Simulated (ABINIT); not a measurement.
A run of ABINIT 10.8.3 (patched build):

run.abi

```
# Pseudopotentials
pp_dirpath "./"
pseudos "Ti_ONCV_PBE-1.2.upf, S_ONCV_PBE-1.2.upf"

# Structure
acell 3*1.0 Angstrom
rprim
     3.2671707815     0.0000000000     0.0000000000
    -1.6335853908     2.8294528953     0.0000000000
     0.0000000000     0.0000000000     3.2170621100
ntypat 2
znucl 22 16
natom 2
typat 1 2
xcart
     1.6335853909     0.9431509650     0.0000000000
     0.0000000000     0.0000000000     1.6085310550 Angstrom

# Plane-wave basis
ecut 30.0

# k points
kptopt 1
ngkpt 9 9 8
nshiftk 1
shiftk 0.0 0.0 0.0

# Exchange and correlation
ixc 11

# Bands and occupations
nband 13
occopt 3
tsmear 0.05 eV

# SCF cycle
nstep 100
tolvrs 1.0e-10

# Output
iomode 3
prtwf 0
prtden 0
prteig 0
prtebands 0
```

Potentials or basis: SG15 NC PBE v1.2.

Launch:

```console
$ abinit run.abi > log 2>&1
```

Hardware: 1 thread of Arm Neoverse N1 (shared host).

Estimate the wall time of this run.

Run time: 49 s on 1 thread of Arm Neoverse N1, on a shared host, peak memory 0.07 GiB. Counts: scf iterations 10, mpi ranks 1, k points 60, bands 13, plane waves 1599.
